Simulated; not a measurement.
The calculation used DFT PBE, scalar-relativistic, plane waves, PAW, and for the lanthanide a 4f-in-core norm-conserving potential. All cells share a 660 eV cutoff and Γ-centred k meshes spaced at most about 0.3 Å⁻¹ (2π included). No spin polarisation.

These are static total energies at zero pressure.

Question: Order these relaxed structures of NdAlO₃ by energy, lowest first, with the energy over the lowest of them.
A.

Space group R-3c:H (No. 167). a = 5.382 Å, b = 5.382 Å, c = 13.005 Å, α = 90.00°, β = 90.00°, γ = 120.00°
| atom | site | symmetry | x | y | z |
| --- | --- | --- | --- | --- | --- |
| Nd | 6a | 32 | 0.3333 | 0.6667 | 0.9167 |
| Al | 6b | -3. | 0.0000 | 0.0000 | 0.0000 |
| O | 18e | .2 | 0.5550 | 0.5550 | 0.2500 |

B.

Space group P6_3mc (No. 186). a = 5.396 Å, b = 5.396 Å, c = 4.833 Å, α = 90.00°, β = 90.00°, γ = 120.00°
```tsv
atom	site	symmetry	x	y	z
Nd	2b	3m.	0.3333	0.6667	0.3210
Al	2a	3m.	0.0000	0.0000	0.7192
O	6c	.m.	0.8426	0.1574	0.4721
```

Answer: A (0 meV/atom), B (218 meV/atom). Counting O atoms around Al and Nd (those within 1.25 times the shortest such distance or 1.15 times the sum of covalent radii, 1.27 where that leaves under three; a plus sign parts nearer from farther groups): A has Nd 3+6+3, Al 6; B has Nd 3+6, Al 6. Origin: A, reached from a cell as deposited in COD, among other starts; B, invented.

Cells relaxed within their symmetry can be saddle points. Some types were kept out of the candidates beforehand, so the set may lack a known form.

The lanthanide is trivalent by construction, without f bands, f moments or other valences.
